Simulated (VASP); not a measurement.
# NiPt (P4/mmm) in VASP: a series of runs

One crystal, NiPt, is run at these levels: RPBE, PBE+D3; tasks: single point, relaxation of the atoms.

All numbers are computed with VASP 6.6.1; they aren't measurements. Logs are shortened: lines on timing, memory, paths and dates and some standing lists are left out, and cuts for length are marked.

## Step 1: Starting point

It takes space group P4/mmm (No. 123, tetragonal). Conventional cell: a = 2.710 Å, b = 2.710 Å, c = 3.578 Å, α = 90.00°, β = 90.00°, γ = 90.00°. Around Pt (site symmetry 4/mmm) lie 8 Ni at 2.62 Å and 4 Pt at 2.71 Å. Around Ni (site symmetry 4/mmm) lie 8 Pt at 2.62 Å and 4 Ni at 2.71 Å.

The cell comes from a database or a generator and needn't be the stable form of this composition.

## Step 2: Single point, RPBE, collinear spin, ferromagnetic start

INCAR

```
SYSTEM = NiPt
  ALGO = Fast
  EDIFF = 1E-7
  ENCUT = 500
  GGA = RP
  ISIF = 2
  ISMEAR = 0
  ISPIN = 2
  LASPH = .TRUE.
  LCHARG = .FALSE.
  LMAXMIX = 4
  LORBIT = 11
  LREAL = .FALSE.
  LWAVE = .FALSE.
  MAGMOM = 0 1
  NELM = 100
  PREC = Accurate
  SIGMA = 0.05
```

KPOINTS

```
k-points
0
G
  10 10 8
  0 0 0
```

POSCAR

```
NiPt
1.0
    2.7099397941      0.0000000000      0.0000000000
    0.0000000000      2.7099397941      0.0000000000
    0.0000000000      0.0000000000      3.5783200000
Pt Ni
1 1
Direct
    0.0000000000      0.0000000000      0.0000000000
    0.5000000000      0.5000000000      0.5000000000
```

Potentials or basis: VASP PAW PBE potentials, release 64 (Pt, Ni).

Run with:

```sh
cat potpaw_PBE.64/Pt/POTCAR potpaw_PBE.64/Ni/POTCAR > POTCAR
mpirun -np 1 vasp_std > vasp.out
```

OUTCAR:

```text
SYSTEM = NiPt
   EDIFF = 1E-7
   ENCUT = 500
   GGA = RP
   ISIF = 2
   ISMEAR = 0
   ISPIN = 2
   LASPH = .TRUE.
   LORBIT = 11
   LREAL = .FALSE.
   NELM = 100
   PREC = Accurate

 ion  position               nearest neighbor table
   1  0.000  0.000  0.000-   2 2.62   2 2.62   2 2.62   2 2.62   2 2.62   2 2.62   2 2.62   2 2.62

   2  0.500  0.500  0.500-   1 2.62   1 2.62   1 2.62   1 2.62   1 2.62   1 2.62   1 2.62   1 2.62

  LATTYP: Found a simple tetragonal cell.
 ALAT       =     2.7099397941
 C/A-ratio  =     1.3204426193

  Lattice vectors:

 A1 = (   2.7099397941,   0.0000000000,   0.0000000000)
 A2 = (   0.0000000000,   2.7099397941,   0.0000000000)
 A3 = (   0.0000000000,   0.0000000000,   3.5783200000)

Analysis of symmetry for initial positions (statically):
=====================================================================
 Subroutine PRICEL returns:
 Original cell was already a primitive cell.

 Routine SETGRP: Setting up the symmetry group for a
 simple tetragonal supercell.

 Subroutine GETGRP returns: Found 16 space group operations
 (whereof 16 operations were pure point group operations)
 out of a pool of 16 trial point group operations.

The static configuration has the point symmetry D_4h.

Analysis of symmetry for dynamics (positions and initial velocities):
=====================================================================
 Subroutine PRICEL returns:
 Original cell was already a primitive cell.

 Routine SETGRP: Setting up the symmetry group for a
 simple tetragonal supercell.

 Subroutine GETGRP returns: Found 16 space group operations
 (whereof 16 operations were pure point group operations)
 out of a pool of 16 trial point group operations.

The dynamic configuration has the point symmetry D_4h.

Analysis of structural, dynamic, and magnetic symmetry:
=====================================================================
 Subroutine PRICEL returns:
 Original cell was already a primitive cell.

 Routine SETGRP: Setting up the symmetry group for a
 simple tetragonal supercell.

 Subroutine GETGRP returns: Found 16 space group operations
 (whereof 16 operations were pure point group operations)
 out of a pool of 16 trial point group operations.

The overall configuration has the point symmetry D_4h.

 Subroutine INISYM returns: Found 16 space group operations
 (whereof 16 operations are pure point group operations),
 and found     1 'primitive' translations

----------------------------------------------------------------------------------------

                                     Primitive cell

  volume of cell :      26.2784

  direct lattice vectors                    reciprocal lattice vectors
[... 135 lines left out ...]

  energy without entropy =      -10.58537564  energy(sigma->0) =      -10.58700106

 E-fermi :  10.3845     XC(G=0): -13.2242

 val. band max:       10.3820936805   @ k =   0.4000   0.4000   0.0000
 cond. band min:      10.3860125410   @ k =   0.2000   0.2000   0.2500
 fundamental gap:      0.0039188605
 Fermi energy:        10.3844533701

 spin component 1

 k-point     1 :       0.0000    0.0000    0.0000
  band No.  band energies     occupation
      1       0.7509      1.00000
      2       4.2869      1.00000
      3       4.3526      1.00000
      4       7.2611      1.00000
      5       7.2611      1.00000
      6       8.1617      1.00000
      7       8.6807      1.00000
      8       9.2532      1.00000
      9      10.1303      1.00000
     10      10.2313      0.99999
     11      10.2313      0.99999
     12      13.4645      0.00000
     13      21.2594      0.00000
     14      22.1393      0.00000
[... 403 lines left out ...]
      4       6.8029      1.00000
      5       7.5123      1.00000
      6       8.2644      1.00000
      7       8.5259      1.00000
      8       8.5767      1.00000
      9       9.1345      1.00000
     10       9.2173      1.00000
     11      10.0736      1.00000
     12      14.9189      0.00000
     13      18.2539      0.00000
     14      22.8610      0.00000
     15      24.2780      0.00000

 [... further k-points ...]

 spin component 2

 k-point     1 :       0.0000    0.0000    0.0000
  band No.  band energies     occupation
      1       0.7601      1.00000
      2       4.5393      1.00000
      3       4.5437      1.00000
      4       7.8271      1.00000
      5       7.8271      1.00000
      6       8.7501      1.00000
      7       9.2578      1.00000
      8       9.7544      1.00000
      9      10.6521      0.00000
     10      11.0097      0.00000
     11      11.0097      0.00000
     12      13.4589      0.00000
     13      21.4500      0.00000
     14      22.1692      0.00000
[... 403 lines left out ...]
      4       7.1592      1.00000
      5       8.0728      1.00000
      6       8.8508      1.00000
      7       8.9890      1.00000
      8       9.2797      1.00000
      9       9.7240      1.00000
     10       9.8239      1.00000
     11      10.8062      0.00000
     12      15.1243      0.00000
     13      18.3656      0.00000
     14      22.9917      0.00000
     15      24.3450      0.00000

 [... further k-points ...]
[... 5 lines left out ...]
  --------------------------------------------------------------------------------------
  -------------------------------------------------------------------------------------
  Total        1.5439263      1.5439263      1.5110229      0.0000000      0.0000000      0.0000000
  in kB       94.1323029     94.1323029     92.1262045      0.0000000      0.0000000      0.0000000
  external PRESSURE =      93.4636035 kB  Pullay stress =       0.0000000 kB

 VOLUME and BASIS-vectors are now :
 -----------------------------------------------------------------------------
  energy-cutoff  :      500.00
  volume of cell :       26.28
      direct lattice vectors                 reciprocal lattice vectors
     2.709939794  0.000000000  0.000000000     0.369011888  0.000000000  0.000000000
     0.000000000  2.709939794  0.000000000     0.000000000  0.369011888  0.000000000
     0.000000000  0.000000000  3.578320000     0.000000000  0.000000000  0.279460753

 POSITION                                       TOTAL-FORCE (eV/Angst)
 -----------------------------------------------------------------------------------
      0.00000      0.00000      0.00000         0.000000      0.000000      0.000000
      1.35497      1.35497      1.78916         0.000000      0.000000      0.000000
 -----------------------------------------------------------------------------------
    total drift:                               -0.000000      0.000000      0.000000

  FREE ENERGIE OF THE ION-ELECTRON SYSTEM (eV)
  ---------------------------------------------------
  free  energy   TOTEN  =       -10.5886264806 eV

  energy  without entropy=      -10.5853756438  energy(sigma->0) =      -10.58700106

 total charge

# of ion       s       p       d       tot
------------------------------------------
    1        0.704   0.643   8.053   9.400
    2        0.434   0.460   8.305   9.199
--------------------------------------------------
tot          1.138   1.103  16.358  18.599

 magnetization (x)

# of ion       s       p       d       tot
------------------------------------------
    1       -0.005  -0.023   0.397   0.370
    2       -0.002  -0.010   0.765   0.753
--------------------------------------------------
tot         -0.007  -0.033   1.163   1.123
```

stdout:

```text
POSCAR found type information on POSCAR PtNi
 POSCAR found :  2 types and       2 ions
 scaLAPACK will be used
 -----------------------------------------------------------------------------
|                                                                             |
|                                                                             |
|     You enforced a specific xc type in the INCAR file but a different       |
|     I HOPE YOU KNOW WHAT YOU ARE DOING!                                     |
|                                                                             |
 -----------------------------------------------------------------------------

 LDA part: xc-table for (Slater+PW92), standard interpolation
 POSCAR, INCAR and KPOINTS ok, starting setup
 FFT: planning ... GRIDC
 FFT: planning ... GRID_SOFT
 FFT: planning ... GRID
 WAVECAR not read
 entering main loop
WARNING in EDDRMM: call to ZHEGV failed, returncode =   6  3     15
WARNING in EDDRMM: call to ZHEGV failed, returncode =   6  3     15
```

Run time: 37 s. Hardware: 1 thread of Intel Xeon 6975P-C (Granite Rapids), shared host; peak memory 0.19 GiB.

What came out:

```
Free energy                                           : -10.5886 eV
Pressure                                              : 9.3 GPa
Band gap on the k mesh                                : none (metal or under the smearing width)
Net moment                                            : 1.11 μB per cell
Site moments                                          : Pt +0.37; Ni +0.75 μB
Valence electrons inside the program's atomic spheres : Pt 9.40; Ni 9.20
```

Stress tensor (GPa, compression positive):
```
9.41 0.00 0.00
0.00 9.41 0.00
0.00 0.00 9.21
```

Caveat: the PAW data sets were made with another functional, which shifts forces and pressure a little. The run has no spin-orbit coupling, so splittings on Pt are missing.

[end of part 1 of 2]
